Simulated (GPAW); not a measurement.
Runs of GPAW 26.7.0 on W. It takes space group Fm-3m (No. 225, cubic). The conventional cell has a = 4.060 Å, b = 4.060 Å, c = 4.060 Å, α = 90.00°, β = 90.00°, γ = 90.00°. W (site symmetry m-3m) has 12 W at 2.87 Å as nearest neighbours. This isn't the form of W at room conditions, which is bcc.

```csv
task,level,spin,cell,k mesh,optimizer,fmax,max steps,convergence,band path,gap on the mesh (eV),pressure (GPa),relaxed volume (Å³/atom)
relaxation of cell and atoms,PBE,off,relaxed,8 × 8 × 8,BFGS,0.02 eV/Å,60,density=1e-05 forces=0.0001,-,none,0.0,16.46
band structure,PBE,off,as given,8 × 8 × 8,-,-,-,-,"GXWKGLUWLK,UX",-,-4.6,-
band structure,PBE,"SOC, no magnetisation",as given,8 × 8 × 8,-,-,-,-,"GXWKGLUWLK,UX",-,-4.6,-
relaxation of cell and atoms,r2SCAN+D3(BJ),off,relaxed,11 × 11 × 11,BFGS,0.02 eV/Å,60,density=1e-05 forces=0.0001,-,none,-0.2,16.08
relaxation of cell and atoms,r2SCAN+D4,off,relaxed,11 × 11 × 11,BFGS,0.02 eV/Å,60,density=1e-05 forces=0.0001,-,none,-0.1,(a)
relaxation of cell and atoms,r2SCAN,off,relaxed,11 × 11 × 11,BFGS,0.02 eV/Å,60,density=1e-05 forces=0.0001,-,none,-0.1,16.25
```

Alike in all rows: potentials or basis GPAW PAW data sets (gpaw-data 1.2.1), pw; cutoff (eV) 600; smearing fermi-dirac 0.05 eV.

**Question.** Fill in the values left out.

**Answer.** (a) 16.16.

Caveats: the real-space grid changes only in steps as the cell moves (some runs); the PAW data sets were made with another functional, which shifts forces and pressure a little (some runs); pairwise dispersion overbinds metals, which lowers pressure and volume (some runs); spin-orbit coupling is left out, which moves the levels of the heavy elements (some runs); spin-orbit coupling was added after a scalar SCF, so levels and gaps hold it while energy, forces, pressure and moments don't (some runs); this program's spin-orbit splittings come out too wide for heavy elements (some runs).

A k mesh can miss the band edges, and rows without SOC leave out spin-orbit coupling on W.

A gap of «none» marks a metal or a gap under the smearing width.

Wall-clock times: PBE cell relaxation, 29 s; PBE band structure (2 runs), 31 to 33 s each; r2SCAN+D3(BJ) cell relaxation, 3.6 min; r2SCAN+D4 cell relaxation, 3.6 min; r2SCAN cell relaxation, 4.4 min. They ran on one thread of Arm Neoverse N1. Each time covers all that its run computed. The hosts were shared with other jobs, which can slow a run.
